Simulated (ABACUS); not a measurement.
The system is Al.

```
Al
1.0
     0.00000    2.02481    2.02481
     2.02481    0.00000    2.02481
     2.02481    2.02481    0.00000
Al
1
Direct
  0.00000 0.00000 0.00000
```

| Property | Result |
| --- | --- |
| Program | ABACUS 3.10.1 |
| Task | relaxation of cell and atoms |
| Functional | HLE16 |
| Potentials or basis | PseudoDojo NC SR 0.5 PBE stringent |
| Cutoff | 558 eV |
| Density cutoff | 2231 eV |
| Basis | plane waves |
| k mesh | 9 × 9 × 9 |
| Occupations | fermi-dirac, width 0.05 eV |
| Spin | no spin polarisation |

At the start: pressure -24.7 GPa; volume 16.60 Å³/atom.

Where does the relaxation end?

Over 52 steps the energy falls by 387.3 meV/atom and the volume is 12.70 Å³/atom (-23.5 %); space group Fm-3m (No. 225, to 0.05 Å).

Step by step:
```csv
step,energy change (eV),largest force (eV/Å),pressure (GPa),volume (Å³)
1,0.0000,0.0000,-24.75,16.60
3,-0.3872,0.0000,-0.41,12.73
5,-0.3873,0.0000,-0.06,12.70
7,-0.3873,0.0000,-0.07,12.70
9,-0.3873,0.0000,-0.07,12.70
11,-0.3873,0.0000,-0.07,12.70
13,-0.3873,0.0000,-0.06,12.70
15,-0.3873,0.0000,-0.07,12.70
17,-0.3873,0.0000,-0.07,12.70
19,-0.3873,0.0000,-0.07,12.70
21,-0.3873,0.0000,-0.07,12.70
23,-0.3873,0.0000,-0.06,12.70
25,-0.3873,0.0000,-0.07,12.70
27,-0.3873,0.0000,-0.06,12.70
29,-0.3873,0.0000,-0.06,12.70
31,-0.3873,0.0000,-0.07,12.70
33,-0.3873,0.0000,-0.06,12.70
35,-0.3873,0.0000,-0.07,12.70
37,-0.3873,0.0000,-0.06,12.70
39,-0.3873,0.0000,-0.06,12.70
41,-0.3873,0.0000,-0.06,12.70
43,-0.3873,0.0000,-0.06,12.70
45,-0.3873,0.0000,-0.06,12.70
47,-0.3873,0.0000,-0.06,12.70
49,-0.3873,0.0000,-0.06,12.70
51,-0.3873,0.0000,-0.05,12.70
52,-0.3873,0.0000,-0.05,12.70
```

Final structure:
```yaml
crystal:
  lattice:
    - [0.00000, 1.85194, 1.85194]
    - [1.85194, 0.00000, 1.85194]
    - [1.85194, 1.85194, 0.00000]
  atoms:
    - { symbol: Al, position: [0.00000, 0.00000, 0.00000] }
```

Caveat: the volume moved by over 15 %; the potentials were made for a functional far from this one; the potentials were made for another functional, which shifts forces and pressure; the volume moved by -23 % from the deposited cell, more than functionals usually miss.

Cost: the HLE16 cell relaxation behind this needed 18 s on 4 MPI ranks of Intel Xeon Platinum 8175M (Skylake/Cascade Lake). The command was `OMP_NUM_THREADS=1 mpirun -np 4 abacus > log`. The host was shared, so the time is rough.
